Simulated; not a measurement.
## SCF convergence of WO$_{3}$ against the length of the Broyden history

Method: DFT PBE, scalar-relativistic, plane waves, PAW.

```cif
data_structure
_symmetry_space_group_name_H-M 'P 1'
_symmetry_Int_Tables_number 1
_cell_length_a 5.3031
_cell_length_b 5.3031
_cell_length_c 3.9348
_cell_angle_alpha 90.000
_cell_angle_beta 90.000
_cell_angle_gamma 90.000
_cell_volume 110.66
loop_
_atom_site_label
_atom_site_type_symbol
_atom_site_fract_x
_atom_site_fract_y
_atom_site_fract_z
_atom_site_occupancy
W1 W 0.50000 0.00000 0.93360 1
W2 W 0.00000 0.50000 0.06640 1
O1 O 0.25000 0.75000 0.00000 1
O2 O 0.75000 0.75000 0.00000 1
O3 O 0.75000 0.25000 0.00000 1
O4 O 0.25000 0.25000 0.00000 1
O5 O 0.50000 0.00000 0.49400 1
O6 O 0.00000 0.50000 0.50600 1
```

```
plane-wave cutoff : 420 eV
Γ-centred k-mesh  : 6×6×8
occupation rule   : Gaussian smearing, 0.02 eV
spin treatment    : unpolarised
```

Each run starts from superposed atomic densities and uses Broyden mixing with its automatic preconditioner, at most 120 iterations and the default threshold on the density residual; only the length of the Broyden history differs.

Order these values of the length of the Broyden history from fewest iterations to most.
A. 2
B. 16
C. 1
D. 8

B (9 iterations), D (11 iterations), A (14 iterations), C (18 iterations).

```
length of the Broyden history iterations converged density residual (eV) at iterations 1, 3, 5
                            1          18        yes                                47 0.51 0.036
                            2          14        yes                                47 0.51 0.011
                            8          11        yes                                 47 0.51 0.02
                           16           9        yes                                    47 2 0.25
```

This form isn't the usual stable structure of the compound.

Cost: 4 runs of about 2.2 core-minutes in all, on Intel Xeon Processor @ 2.50GHz (Skylake/Cascade Lake) (shared hosts).